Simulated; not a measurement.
# NiS (P6_3/mmc): settings compared, part 2 of 2

Earlier steps stand in the parts before.

**4. Single point, PBE, collinear spin, ferromagnetic start**

The input, input.yaml:

```yaml
crystal:
  lattice:
    - [3.425, 0.0, 0.0]
    - [-1.7125, 2.966137008, 0.0]
    - [0.0, 0.0, 5.34]
  atoms:
    - { symbol: Ni, position: [0.0, 0.0, 0.5], spin: 1.0 }
    - { symbol: Ni, position: [0.0, 0.0, 0.0], spin: 1.0 }
    - { symbol: S, position: [0.6666666667, 0.3333333333, 0.75] }
    - { symbol: S, position: [0.3333333333, 0.6666666667, 0.25] }
hamiltonian:
  xc: pbe
  pseudopotentials: { kind: paw }
magnetization:
  spin_polarized: true
kpoints:
  mp_grid: { grid: [9, 9, 5] }
scf:
  occupations: { method: gaussian, width: 0.03 }
output:
  forces: true
  stress: true
  eigenvalues: true
  write_density: true
  write_potential: true
  elf: true
  volumetric_format: npy
```

Potentials or basis: built-in PAW.

Command:

```console
> dft run input.yaml --threads 2 --pin off --max-ram 5632MiB --backend cpu --events-out ev --progress --plain --runs-dir out
```

Output:

```text
Warning: RAYON_NUM_THREADS=2 ignored (pool sized by the plan → 2); use --threads N
Engine: dft, x86_64-unknown-linux-gnu
Pseudopotentials: kind: paw
Pseudopotential: Ni, paw, valence charge 18, recommended cutoff 420 eV (normal), Ni.paw
Pseudopotential: S, paw, valence charge 6, recommended cutoff 420 eV (normal), S.paw
Functional definition: PBE
  parameter kappa = 0.804
  parameter beta = 0.06672455060314922
  exchange = pbe_x(kappa = kappa, mu = beta*pi^2/3)
  correlation = pbe_c(beta = beta)
Crystal: 4 atoms, lattice volume = 54.249 Å³
Basis set: ecut = 420 eV, 1085 PW (Γ), exchange–correlation on 48×48×72 points (8 copies of the dense FFT grid, shifted against one another)
Bands: 30, of which v1, the nominal top of the filled ones, is band 24 counted from 1 (23 counted from 0)
Symmetry: 24 space group operations
Space group: P63/mmc (ITA 194), of the structure as read, at distance tolerance 3.8e-5 Å
Magnetic group: BNS 194.263 (UNI 1493), of the structure as read, at distance tolerance 3.8e-5 Å
k-points: 36 of 405
Non-local potential: Ni, projectors of the file, l = 0: 3, l = 1: 2, l = 2: 3, l = 3: 1
Non-local potential: S, projectors of the file, l = 0: 2, l = 1: 2, l = 2: 2
PAW form: soft (Blöchl's): semilocal exchange-correlation on the pseudo side does not see the compensation charge
PAW one-centre angular grid: Ni, 590 points (default); XC on 64 Gauss nodes
[... 40 lines left out ...]
  E_local      = -8978.716841  (includes V_loc(G=0)·N_el)
  E_nonlocal   = 1341.153369
  E_hartree    = 3816.929990
  E_xc         = -362.594285
  E_vxc        = -392.189140  (∫ρ·V_xc dr)
  E_paw        = -4469.832916  (= ΣΔE_a)
  E_vpaw       = -1078.164625  (= ΣTr[D̂ρ^β])
  E_aug_tail   = 0.000939  (compensation charges beyond the density's cutoff)
  E_ewald      = -5611.027025
  E_smearing   = -0.001978  (= −TS)
  E_closure    = 0.000000  (closes the sum)
  Σ components = -13484.641754   (vs F -13484.641754, Δ=0.00e0)
--- Forces (eV/Å), atoms counted from 1 ---
  atom   1  Ni     0.00000000     0.00000000     0.00000000
  atom   2  Ni     0.00000000     0.00000000    -0.00000000
  atom   3  S     -0.00000000    -0.00000000    -0.00000000
  atom   4  S      0.00000000     0.00000000     0.00000000
  max |Σ_I F_I| component: 1.85e-17 eV/Å
--- Stress (GPa, compression-positive) ---
       -0.373354      -0.000000      -0.000000
       -0.000000      -0.373354      -0.000000
       -0.000000      -0.000000      -4.127853
  P = ⅓ Tr σ = -1.6249 GPa (-16.249 kbar)
--- Band table (eV; the first three rows and the last of 72) ---
  k-point 0 ↑: bands = ["-90.3517", "-90.3473", "-50.8189", "-50.7640", "-50.7569", "-50.7569", "-50.7519", "-50.7519", "-2.7634", "-0.5063", "5.2583", "8.2664", "8.2664", "9.8787", "10.5765", "10.5765", "10.7211", "10.7211", "11.4308", "11.4308", "11.5418", "11.5418", "12.0370", "12.5621", "14.5214", "14.5214", "16.6854", "17.3127", "19.7402", "19.7402"]
  k-point 1 ↑: bands = ["-90.3513", "-90.3478", "-50.8136", "-50.7692", "-50.7564", "-50.7564", "-50.7524", "-50.7524", "-2.6111", "-0.8352", "5.8256", "8.3922", "8.3922", "9.7616", "10.1145", "10.1145", "10.6478", "10.6478", "11.3183", "11.3183", "11.5058", "12.2363", "12.2363", "12.2944", "14.3684", "14.3684", "17.0432", "17.9269", "19.8100", "19.8100"]
  k-point 2 ↑: bands = ["-90.3502", "-90.3488", "-50.7999", "-50.7830", "-50.7552", "-50.7552", "-50.7536", "-50.7536", "-2.1732", "-1.5204", "7.1872", "8.7626", "8.7626", "8.7775", "9.3546", "9.3546", "10.8414", "10.8414", "11.0962", "11.0962", "11.2639", "11.7261", "13.1521", "13.1521", "13.9030", "13.9030", "17.8830", "18.5267", "20.1146", "20.1146"]
  k-point 35 ↓: bands = ["-90.3137", "-90.3123", "-50.7583", "-50.7414", "-50.7252", "-50.7252", "-50.7236", "-50.7236", "-0.3878", "-0.3878", "6.4551", "6.5876", "6.5876", "7.2649", "8.7297", "8.7297", "11.0711", "11.0791", "11.0791", "11.3601", "11.6376", "11.6376", "11.8932", "11.8932", "14.1809", "14.1809", "18.0989", "18.7266", "18.7266", "19.8357"]
```

v_z.tsv:

```text
# z_ang	v_es[eV]	v_tot_up[eV]	v_tot_dn[eV]
# format = dft-planar-average/11
# xc	pbe
# density_cutoff_ev	1680
# datasets	Ni=:simpson_from_first_knot:soft	S=:simpson_from_first_knot:soft
# lattice	3.425000000	0.000000000	0.000000000
# lattice	-1.712500000	2.966137008	0.000000000
# lattice	0.000000000	0.000000000	5.340000000
# sites	4
# site	28	0.000000000	0.000000000	2.670000000
# site	28	0.000000000	0.000000000	0.000000000
# site	16	1.712500000	0.988712336	4.005000000
# site	16	0.000000000	1.977424672	1.335000000
0.000000	2.867654e0	-8.877697e0	-8.878086e0
0.148333	3.255010e0	-8.450764e0	-8.449678e0
0.296667	4.340428e0	-7.275560e0	-7.271374e0
0.445000	5.785734e0	-5.739771e0	-5.733542e0
0.593333	6.857717e0	-4.591654e0	-4.585542e0
0.741667	7.061204e0	-4.314167e0	-4.308876e0
[... 28 lines left out ...]
5.043333	4.340428e0	-7.275560e0	-7.271374e0
5.191667	3.255010e0	-8.450764e0	-8.449678e0
```

It took 16 s on 2 threads of Intel Xeon at 2.50GHz (Skylake/Cascade Lake), shared host; peak memory 0.43 GiB.

What came out:

```
Free energy            : -13484.6418 eV
Pressure               : -1.6 GPa
Band gap on the k mesh : none (metal or under the smearing width)
Net moment             : 0.08 μB per cell
Absolute moment        : 0.08 μB per cell
Site moments           : Ni +0.03; S +0.01 μB
```

Caveat: the starting moments weren't kept. With open d or f shells a metallic result of PBE can be an artefact of self-interaction; +U or a hybrid may open a gap.

**5. Overview**

```tsv
task	level	cell	smearing	gap on the mesh (eV)	pressure (GPa)	moment (μB)	relaxed volume (Å³/atom)
relaxation of cell and atoms	PBE+D3(BJ)	relaxed	fermi-dirac 0.05 eV	none	0.0	0.00	12.95
relaxation of cell and atoms	PBE+D4	relaxed	fermi-dirac 0.05 eV	none	0.0	0.00	13.01
single point	PBE	as given	gaussian 0.03 eV	none	-1.6	0.08	-
```

Alike in all rows: potentials or basis built-in PAW; spin collinear, ferromagnetic start; k mesh 9 × 9 × 5; cutoff (eV) 420.

Caveats: the starting moments weren't kept; the plane-wave basis is chosen anew once the cell has moved, so the energies of steps on either side of that aren't comparable (some runs); pairwise dispersion overbinds metals, which lowers pressure and volume (some runs).

Total energies depend on the potentials used, so only differences within one code and one set of settings carry meaning.
